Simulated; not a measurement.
**Field gradients at the nuclei in Na2H6PtO6**

The cell is a COD entry whose atoms were relaxed with PBE, the cell held.

```xyz
15
Lattice="5.8310 0.0000 0.0000 -2.9155 5.0498 0.0000 0.0000 0.0000 4.7550" Properties=species:S:1:pos:R:3 pbc="T T T"
Na    0.0000    3.3665    0.2629
Na    2.9155    1.6833   -0.2629
H     1.4706    0.7295    1.8836
H     4.4639    0.9088    1.8836
H     2.8120    3.4115    1.8836
H     1.4449    4.3203    2.8714
H    -1.5484    4.1410    2.8714
H     0.1035    1.6383    2.8714
Pt    0.0000    0.0000    0.0000
O     1.6768    0.1018    1.1561
O     4.9045    1.4012    1.1561
O     2.1653    3.5468    1.1561
O     1.2387    4.9480    3.5989
O    -1.9890    3.6486    3.5989
O     0.7502    1.5030    3.5989
```

Atoms are numbered from 1 in the order listed; like atoms form one site, named after its first atom.

Computed with an electronic-structure code: DFT, PBE, plane waves and PAW, scalar-relativistic, 420 eV cutoff, Γ-centred 5×5×5 k-points, Fermi–Dirac smearing 0.02 eV.

Conventions: |V_zz| ≥ |V_yy| ≥ |V_xx|, η = (V_xx − V_yy)/V_zz, C_Q = eQV_zz/h.

23Na: I = 3/2, Q = 104.0 mb; ²H: I = 1, Q = 2.858 mb; 17O: I = 5/2, Q = -25.58 mb. Q values from Pyykkö, Mol. Phys. 116, 1328 (2018).

```csv
site,atoms (order as listed),first shell,V_zz (10²¹ V/m²),η,C_Q (MHz)
Na,"1, 2",6 O at 2.35–2.46 Å,0.61,0.00,1.53
H,"3, 4, 5, 6, 7, 8",1 O at 0.98 Å; also 1 O at 2.01 Å,3.67,0.08,0.253
Pt,9,6 O at 2.04 Å,1.52,0.00,–
O,"10, 11, 12, 13, 14, 15","1 H at 0.98 Å, 1 Pt at 2.04 Å; also 1 H at 2.01 Å, 2 Na at 2.35–2.46 Å",-13.01,0.73,8.05
```

An axis of threefold or higher order runs through Na and Pt, so V_zz lies along it and η is zero. At H V_zz points along its bond to O (within 1°). At O V_zz stands upright on the plane of its two bonds (within 2°).

Pt has no stable isotope with a ground-state quadrupole moment in the table, so no C_Q is given.

Spin–orbit coupling is left out, which by the program's warning shifts gradients at and beside heavy atoms such as Pt by some per cent, and by up to a factor of two.

Cost: the run behind this (15 atoms in its input) took 51 s (wall time) on one thread of Intel Xeon Platinum 8375C (Ice Lake). Launch command: `dft run input.yaml --threads 1 --pin off --max-ram 2560MiB --backend cpu --events-out ev --progress --plain --runs-dir out`. The host was shared with other jobs. The program was a development build.
